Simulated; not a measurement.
# Pt: competing structures

Computed with DFT PBE, scalar-relativistic, plane waves, PAW. Settings: cutoff 420 eV, Γ-centred meshes no coarser than 0.19 Å⁻¹ for metals and 0.3 Å⁻¹ for insulators (2π included), Gaussian smearing.

Temperature and zero-point effects are left out. Only the structures computed here compete, so a lower one can exist. For metals, differences of a few meV/atom aren't resolved. Spin–orbit coupling is left out. No run is spin-polarised.

```
 #                         started from         space group  atoms  V (Å³/atom)  ΔE (meV/atom)  gap on mesh (eV)
 1                        database cell     Fm-3m (No. 225)      1         15.6              0              0.00
 2          alpha-gallium type, changed    I4/mmm (No. 139)      1         15.8              5              0.00
 3                            dhcp type  P6_3/mmc (No. 194)      4         15.7             29              0.00
 4                   samarium (9R) type      R-3m (No. 166)      3         15.7             39              0.00
 5                        database cell  P6_3/mmc (No. 194)      2         15.8             57              0.00
 6  sites of a reported C cell, changed      R-3m (No. 166)      4         16.0             66              0.00
 7       black phosphorus type, changed       Fmmm (No. 69)      2         16.3             68              0.00
 8  sites of a reported C cell, changed  P6_3/mmc (No. 194)      8         16.3             71              0.00
 9  sites of a reported O cell, changed      R-3m (No. 166)      2         16.3             76              0.00
10  sites of a reported O cell, changed  P6_3/mmc (No. 194)      4         16.3             77              0.00
11                        database cell     Im-3m (No. 229)      1         15.8             90              0.00
12                        a random cell       Cmmm (No. 65)      3         16.4            108              0.00
13          sites of a reported Ga cell       Cmcm (No. 63)      2         16.4            119              0.00
14                simple hexagonal type    P6/mmm (No. 191)      1         16.8            123              0.00
15                           omega type    P6/mmm (No. 191)      3         16.0            150              0.00
16             beta-tungsten (A15) type     Pm-3n (No. 223)      8         16.2            256              0.00
17                        beta-tin type  I4_1/amd (No. 141)      2         17.2            293              0.00
18                        a random cell       Fmm2 (No. 42)      5         18.4            429              0.00
19                        a random cell  P6_3/mmc (No. 194)      2         18.7            437              0.00
20                    simple cubic type     Pm-3m (No. 221)      1         18.1            452              0.00
21            alpha-boron type, changed      R-3m (No. 166)     12         21.4            659              0.00
22               graphite type, changed  P6_3/mmc (No. 194)      4         20.8            927              0.00
23                         diamond type     Fd-3m (No. 227)      2         24.1           1075              0.00
```

The first two are tied within the noise. The first: Space group Fm-3m (No. 225), cubic, a = 3.970 Å. Around Pt lie 12 Pt at 2.81 Å.

```xyz
1
Lattice="0.0000 1.9850 1.9850 1.9850 0.0000 1.9850 1.9850 1.9850 0.0000" Properties=species:S:1:pos:R:3 pbc="T T T"
Pt    0.0000    0.0000    0.0000
```

The second: Space group I4/mmm (No. 139), tetragonal, a = 3.401 Å, c = 2.736 Å. Pt is coordinated by 10 Pt at 2.74–2.77 Å and 4 Pt at 3.40 Å.

Run times: 63 of the runs behind this (PBE cell relaxation) took 1.6 s to 21 min of wall time each (median 21 s), on 1 to 8 threads of various AMD EPYC, Arm Neoverse and Intel Xeon processors (where recorded). Some hosts were shared, and the program was a development build.
